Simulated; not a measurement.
The system is EuMg2Sb2.

```
Eu Sb Mg
1.0
     4.69500    0.00000    0.00000
    -2.34750    4.06599    0.00000
     0.00000    0.00000    7.72400
Eu Sb Mg
1 2 2
Direct
  0.00000 0.00000 0.00000
  0.33333 0.66667 0.25290
  0.66667 0.33333 0.74710
  0.66667 0.33333 0.36920
  0.33333 0.66667 0.63080
```

| Property | Result |
| --- | --- |
| Program | unnamed code |
| Task | relaxation of cell and atoms |
| Functional | PBEsol |
| Potentials or basis | built-in PAW |
| Cutoff | 420 eV (not typed: the program's choice for these potentials) |
| k mesh | 7 × 7 × 4 |
| Occupations | fermi-dirac, width 0.05 eV |
| Spin | collinear spin, ferromagnetic start |
| Starting moments | [7.0, 0.0, 0.0, 0.0, 0.0] μB |

At the start: volume 29.49 Å³/atom.

Question: How do energy, volume and symmetry change on relaxing?

Answer: It ends after 5 steps and the volume is 28.33 Å³/atom (-3.9 %); space group P-3m1 (No. 164, to 0.05 Å); moment 7.00 μB per cell.

The path:
| step | energy change (eV) | largest force (eV/Å) | volume (Å³) |
| --- | --- | --- | --- |
| 1 | 0.0000 | 0.1912 | 147.45 |
| 2 | -0.0379 | 0.1332 | 141.31 |
| 3 | -0.0419 | 0.0383 | 141.32 |
| 4 | -0.0422 | 0.0007 | 141.67 |
| 5 | -0.0409 | 0.0008 | 141.67 |

Final structure:
```
Eu Sb Mg
1.0
     4.67082    0.00000    0.00000
    -2.33541    4.04505    0.00000
     0.00000    0.00000    7.49812
Eu Sb Mg
1 2 2
Direct
  0.00000 0.00000 0.00000
  0.33333 0.66667 0.24569
  0.66667 0.33333 0.75431
  0.66667 0.33333 0.36691
  0.33333 0.66667 0.63309
```

Caveat: the plane-wave basis is chosen anew once the cell has moved, so the energies of steps on either side of that aren't comparable; a cell with one magnetic atom can't hold antiferromagnetic order, which such compounds often take; without U or exact exchange the f levels are misplaced, which can close gaps and shift moments and volumes; the PAW data sets come from PBE, with cores solved anew for the run's functional, which leaves a small shift of forces and pressure.

Timing: the PBEsol cell relaxation behind this (5 atoms in its input) took 29 s on 2 threads of Intel Xeon 6975P-C (Granite Rapids), with a peak memory of 0.67 GiB. Launch command: `dft run input.yaml --threads 2 --pin off --max-ram 5632MiB --backend cpu --events-out ev --progress --plain --runs-dir out`. The host was shared, and the program was a development build.
